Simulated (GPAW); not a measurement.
Runs of GPAW 26.7.0 on As. The structure is trigonal, space group R-3m (No. 166). The conventional cell has a = 3.762 Å, b = 3.762 Å, c = 10.542 Å, α = 90.00°, β = 90.00°, γ = 120.00°. Around As (site symmetry 3m) lie 3 As at 2.51 Å. 

```csv
task,level,potentials or basis,cell,cutoff (eV),maxiter,convergence,optimizer,fmax,max steps,gap on the mesh (eV),pressure (GPa),largest force (eV/Å)
single point,PBE,"GPAW PAW data sets (gpaw-data 1.2.1), pw",as given,450,120,default,-,-,-,none,3.8,0.44
relaxation of cell and atoms,PBEsol,"PAW data sets generated in the run's folder for this functional, pw",relaxed to 5 GPa,600,150,density=1e-05 forces=0.0001,BFGS,0.02 eV/Å,60,0.26,5.0,-
relaxation of cell and atoms,PBEsol,"PAW data sets generated in the run's folder for this functional, pw",relaxed to 2 GPa,600,150,density=1e-05 forces=0.0001,BFGS,0.02 eV/Å,60,(a),2.0,-
relaxation of cell and atoms,PBEsol,"PAW data sets generated in the run's folder for this functional, pw",relaxed,600,150,density=1e-05 forces=0.0001,BFGS,0.02 eV/Å,60,0.34,0.0,0.01
relaxation of cell and atoms,PBEsol,"PAW data sets generated in the run's folder for this functional, pw",relaxed to 30 GPa,600,150,density=1e-05 forces=0.0001,BFGS,0.02 eV/Å,60,none,30.0,-
single point,LDA,"the program's PAW data sets (release 1.2.1) made for this functional, pw",as given,450,120,default,-,-,-,none,-1.2,(b)
relaxation of cell and atoms,PBEsol,"PAW data sets generated in the run's folder for this functional, pw",relaxed to 10 GPa,600,150,density=1e-05 forces=0.0001,BFGS,0.02 eV/Å,60,none,10.0,-
relaxation of cell and atoms,PBEsol,"PAW data sets generated in the run's folder for this functional, pw",relaxed to 20 GPa,600,150,density=1e-05 forces=0.0001,BFGS,0.02 eV/Å,60,none,20.2,-
```

Alike in all rows: no spin polarisation; k mesh 7 × 7 × 7; smearing fermi-dirac 0.05 eV.

Task: Fill in the values left out.

Result: (a) 0.39; (b) 0.28.

Caveats: the real-space grid changes only in steps as the cell moves (some runs); an odd mesh through Γ misses points on the zone boundary, where band edges often lie (some runs); the cutoff is short for stress and forces, so pressures can be off by a GPa or more (some runs).

A k mesh can miss the band edges, and the runs leave out spin-orbit coupling on As.

A gap of «none» marks a metal or a gap under the smearing width.

Wall-clock times with 2 atoms in the input: PBE single point, 9.7 s on one thread of Arm Neoverse V2; LDA single point, 11 s on one thread of Arm Neoverse V1; PBEsol cell relaxation (6 runs), 1.9 to 2.8 min each on one thread of Arm Neoverse V2. Each time covers all that its run computed. The hosts were shared with other jobs.
